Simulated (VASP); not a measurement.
Input of a VASP 6.6.1 run:

File INCAR:

```
SYSTEM = CuF2
  PREC = Accurate
  ENCUT = 600
  EDIFF = 1E-7
  ISMEAR = 0
  SIGMA = 0.1
  LREAL = .False.
  LASPH = .True.
  NELM = 100
  ALGO = Normal
  ISIF = 3
  LWAVE = .False.
  LCHARG = .False.
  GGA = PS
  IBRION = 2
  NSW = 90
  EDIFFG = -0.005
```

KPOINTS

```
regular mesh
0
Gamma
  12 8 8
  0 0 0
```

File POSCAR:

```
CuF2
1.0
    3.2914213900      0.0000000000      0.0000000000
    0.0000000000      4.5233182600      0.0000000000
   -2.6904918900      0.0000000000      4.5735436000
Cu F
2 4
Direct
    0.5000000000      0.5000000000      0.5000000000
    0.5000000000      0.0000000000      0.0000000000
    0.7624279400      0.2007877800      0.7931126500
    0.2375720600      0.7007877800      0.7068873500
    0.7624279400      0.2992122200      0.2931126500
    0.2375720600      0.7992122200      0.2068873500
```

Potentials or basis: VASP PAW PBE potentials, release 64 (Cu, F).

Command:

```sh
$ cat potpaw_PBE.64/Cu/POTCAR potpaw_PBE.64/F/POTCAR > POTCAR
$ mpirun -np 1 vasp_std > vasp.out
```

Q: What does it give for the space group after relaxing (to 0.05 Å)?

A: P2_1/c (No. 14).

Q: What does it give for the relaxed cell?

A: a = 3.160 Å, b = 4.631 Å, c = 5.403 Å, α = 90.00°, β = 121.67°, γ = 90.00°.

Q: Predict the relaxed volume.

A: 11.22 Å³/atom.

Q: What does it give for the band gap on the k mesh?

A: None (metal or under the smearing width).

Step by step:
```
step  energy change (eV)  largest force (eV/Å)  pressure (GPa)  volume (Å³)
   1              0.0000                0.0891           -0.25        68.09
   2             -0.0065                0.0625            0.02        67.91
   3             -0.0162                0.0759            0.94        67.37
   4             -0.0206                0.0576           -0.04        67.83
   5             -0.0212                0.0492           -0.55        68.08
   6             -0.0230                0.0292           -0.42        67.93
   7             -0.0245                0.0274           -0.17        67.69
   8             -0.0246                0.0340           -0.09        67.63
   9             -0.0253                0.0276            0.10        67.51
  10             -0.0256                0.0253            0.24        67.43
  11             -0.0255                0.0300            0.52        67.26
  12             -0.0257                0.0263            0.28        67.37
  13             -0.0261                0.0156           -0.06        67.53
  14             -0.0261                0.0148           -0.07        67.54
  15             -0.0261                0.0129           -0.14        67.58
  16             -0.0261                0.0142           -0.13        67.56
  17             -0.0263                0.0100           -0.07        67.51
  18             -0.0264                0.0074            0.01        67.42
  19             -0.0264                0.0064           -0.04        67.41
  20             -0.0266                0.0037           -0.11        67.40
  21             -0.0266                0.0047           -0.04        67.33
  22             -0.0266                0.0049           -0.02        67.30
```

Caveat: the PAW data sets were made with another functional, which shifts forces and pressure a little; the run has no spin polarisation; semilocal functionals often make such compounds metallic where correlation or magnetic order opens a gap, which also shifts bond lengths. With open d or f shells a metallic result of PBEsol can be an artefact of self-interaction; +U or a hybrid may open a gap.

Time and hardware: the PBEsol cell relaxation behind this (6 atoms in its input) needed 94 min on one MPI rank of Intel Xeon Platinum 8488C (Sapphire Rapids). The host was shared with other jobs, which can slow a run.
